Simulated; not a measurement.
A plane-wave DFT run (scalar-relativistic PAW potentials unless the input names others): input and command.

```yaml
crystal:
  lattice:
    - [3.7412330327, 0.0, -1.21549e-05]
    - [-1.8706165164, 3.2400028478, 1.21549e-05]
    - [1.8706052462, -1.0799944425, 3.3166010355]
  atoms:
    - { symbol: Be, position: [-0.0039011454, 0.0039011454, 0.0117050243] }
    - { symbol: Te, position: [0.7539011454, 0.2460988546, 0.7382949757] }
basis:
  ecutwfc: 420
kpoints:
  mp_grid: { grid: [9, 9, 10] }
hamiltonian:
  xc: pbesol
scf:
  occupations: { method: gaussian, width: 0.02 }
  convergence: { dr2_threshold: 1.0e-16 }
  max_iter: 100
output:
  forces: true
  eigenvalues: true
  stress: true
```

```bash
dft run input.yaml --threads 2 --pin off --max-ram 6144MiB --backend cpu --events-out ev --progress --plain --runs-dir out
```

Abridged log:
```
Warning: 4 symmetry operations that the atoms keep within the bar at which the run's group was sought (crystal.symmetry.tolerance 1.0e-5, or twice it) were not taken beside the 2 unitary ones that the detection took (of a slab, those that keep its plane). ...
Basis set: ecut = 420 eV, 773 PW (Γ), exchange–correlation on 54×54×54 points (8 copies of the dense FFT grid, shifted against one another)
Bands: 13, of which v1, the nominal top of the filled ones, is band 9 counted from 1 (8 counted from 0)
Symmetry: 2 space group operations
k-points: 230 of 810 (time reversal used)
SCF iter   1: F=—  HF=-6992.427703 eV  |F-HF|=—  |Δ(HF+E_count)|=         —  Δρ=2.59e-3  dr2=3.58e-3  ethr=1.77e-3  ⟨swp⟩=6.6  Hψ=19527  notcnv=0
SCF iter   2: F=—  HF=-6992.426336 eV  |F-HF|=—  |Δ(HF+E_count)|=   1.37e-3  Δρ=1.01e-3  dr2=3.48e-4  ethr=1.99e-5  ⟨swp⟩=2.8  Hψ=6689  notcnv=0
SCF iter   3: F=—  HF=-6992.426231 eV  |F-HF|=—  |Δ(HF+E_count)|=   1.05e-4  Δρ=3.58e-4  dr2=3.61e-5  ethr=1.94e-6  ⟨swp⟩=2.0  Hψ=5109  notcnv=0
SCF iter   4: F=—  HF=-6992.426250 eV  |F-HF|=—  |Δ(HF+E_count)|=   1.86e-5  Δρ=1.25e-4  dr2=3.61e-6  ethr=2.01e-7  ⟨swp⟩=2.0  Hψ=3317  notcnv=0
SCF iter   5: F=—  HF=-6992.426253 eV  |F-HF|=—  |Δ(HF+E_count)|=   3.29e-6  Δρ=2.39e-5  dr2=2.91e-7  ethr=2.01e-8  ⟨swp⟩=2.0  Hψ=5046  notcnv=0
SCF iter   6: F=—  HF=-6992.426252 eV  |F-HF|=—  |Δ(HF+E_count)|=   5.97e-7  Δρ=7.93e-6  dr2=3.47e-8  ethr=1.61e-9  ⟨swp⟩=2.0  Hψ=5019  notcnv=0
SCF iter   7: F=—  HF=-6992.426252 eV  |F-HF|=—  |Δ(HF+E_count)|=   1.48e-8  Δρ=2.55e-6  dr2=2.92e-9  ethr=1.93e-10  ⟨swp⟩=2.9  Hψ=5199  notcnv=0
SCF iter   8: F=—  HF=-6992.426252 eV  |F-HF|=—  |Δ(HF+E_count)|=   1.07e-9  Δρ=5.36e-7  dr2=1.69e-10  ethr=1.62e-11  ⟨swp⟩=2.0  Hψ=5060  notcnv=0
SCF iter   9: F=—  HF=-6992.426252 eV  |F-HF|=—  |Δ(HF+E_count)|=  7.73e-11  Δρ=2.13e-7  dr2=2.63e-11  ethr=9.38e-13 (applied; sched 1.00e-12)  ⟨swp⟩=2.0  Hψ=5059  notcnv=0
SCF iter  10: F=—  HF=-6992.426252 eV  |F-HF|=—  |Δ(HF+E_count)|=  1.46e-11  Δρ=1.31e-8  dr2=9.10e-14  ethr=1.46e-13 (applied; sched 1.00e-12)  ⟨swp⟩=2.0  Hψ=5056  notcnv=0
SCF iter  11: F=—  HF=-6992.426252 eV  |F-HF|=—  |Δ(HF+E_count)|=  9.09e-13  Δρ=1.02e-9  dr2=4.46e-16  ethr=5.06e-16 (applied; sched 1.00e-12)  ⟨swp⟩=2.0  Hψ=5059  notcnv=0
SCF iter  12: F=-6992.426252 eV  HF=-6992.426252 eV  |F-HF|=9.09e-13  |Δ(HF+E_count)|=    0.00e0  Δρ=3.31e-10  dr2=4.34e-17  ethr=1.00e-12  ⟨swp⟩=3.0  Hψ=6903  notcnv=0
SCF 1 converged in 12 iterations: F = -6992.426252 eV  dr2 = 4.34e-17
SCF converged after 12 iterations
Free energy (F): -6992.426252 eV
Harris-Foulkes:  -6992.426252 eV  (|F-HF|=9.09e-13)
Internal energy: -6992.426252 eV  (E = F + TS)
E sigma→0 (E₀):  -6992.426252 eV
Fermi energy:    9.718663 eV
--- Forces (eV/Å), atoms counted from 1 ---
  atom   1  Be    -0.00000166     0.00000096     0.00066466
  atom   2  Te     0.00000166    -0.00000096    -0.00066482
--- Stress (GPa, compression-positive) ---
        9.961680      -0.000283      -0.000012
       -0.000283       9.961353       0.000007
       -0.000013       0.000008      -0.004656
  P = ⅓ Tr σ = 6.6395 GPa (66.395 kbar)
```

One setting here is needlessly strict: a threshold far tighter than needed (scf.convergence.dr2_threshold: not typed → 1e-16). It leaves the result as it was and can only cost iterations: the run converged in 12 SCF iterations with an energy at zero smearing within 0.01 meV/atom of the reference's, pressure 6.64 GPa, largest force 0.001 eV/Å, gap on the mesh 1.17 eV. A reference run on usual settings, whose relaxation ended at this geometry, converged, and the end of its own relaxation has pressure 6.64 GPa, largest force 0.001 eV/Å, gap on the mesh 1.17 eV (its cell was held, or driven to that pressure on purpose).

Run times: 4 timed runs behind this (inputs of 2 atoms) took 2.3 to 32 s of wall time each, on 2 threads of AMD EPYC 9R45 (Zen 5) or Intel Xeon Platinum 8259CL (Skylake/Cascade Lake), where recorded. Some hosts were shared with other jobs. The program was a development build.
